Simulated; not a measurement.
The system is CrB2.

```
Cr B
1.0
     2.97000    0.00000    0.00000
    -1.48500    2.57210    0.00000
     0.00000    0.00000    3.07000
Cr B
1 2
Cartesian
  0.0000 0.0000 0.0000
  1.4850 0.8574 1.5350
  0.0000 1.7147 1.5350
```

| Item | Value |
| --- | --- |
| Program | unnamed code |
| Task | relaxation of cell and atoms |
| Functional | LDA |
| Potentials or basis | built-in PAW |
| Cutoff | 420 eV (not typed: the program's choice for these potentials) |
| k mesh | 10 × 10 × 9 |
| Occupations | fermi-dirac, width 0.05 eV |
| Spin | collinear spin, ferromagnetic start |
| Starting moments | [3.0, 0.0, 0.0] μB |

At the start: volume 7.82 Å³/atom.

**Question.** How do energy, volume and symmetry change on relaxing?

**Answer.** It ends after 10 steps and the volume is 7.15 Å³/atom (-8.5 %); space group P6/mmm (No. 191, to 0.05 Å); moment 0.24 μB per cell.

The path:
```csv
step,energy change (eV),largest force (eV/Å),volume (Å³)
1,0.0000,0.0000,23.45
2,-0.1152,0.0000,22.37
3,-0.1527,0.0000,21.23
4,-0.1553,0.0000,21.45
5,-0.1561,0.0000,21.47
6,-0.1563,0.0000,21.47
7,-0.1563,0.0000,21.47
8,-0.1542,0.0000,21.47
9,-0.1542,0.0000,21.46
10,-0.1542,0.0000,21.46
```

Final structure:
```xyz
3
Lattice="2.9476 0.0000 0.0000 -1.4738 2.5527 0.0000 0.0000 0.0000 2.8522" Properties=species:S:1:pos:R:3 pbc="T T T"
Cr    0.0000    0.0000    0.0000
B     1.4738    0.8509    1.4261
B     0.0000    1.7018    1.4261
```

Caveat: the plane-wave basis is chosen anew once the cell has moved, so the energies of steps on either side of that aren't comparable; the pressure holds a Pulay correction of +0.3 GPa for the finite cutoff; the PAW data sets come from PBE, with cores solved anew for the run's functional, which leaves a small shift of forces and pressure; the starting moments weren't kept.

Timing: the LDA cell relaxation behind this (3 atoms in its input) took 7.7 s (wall time) on 2 threads of AMD EPYC 9R45 (Zen 5), with a peak memory of 0.39 GiB. Launch command: `dft run input.yaml --threads 2 --pin off --max-ram 5632MiB --backend cpu --events-out ev --progress --plain --runs-dir out`. The host was shared, so the time is rough. The program was a development build.
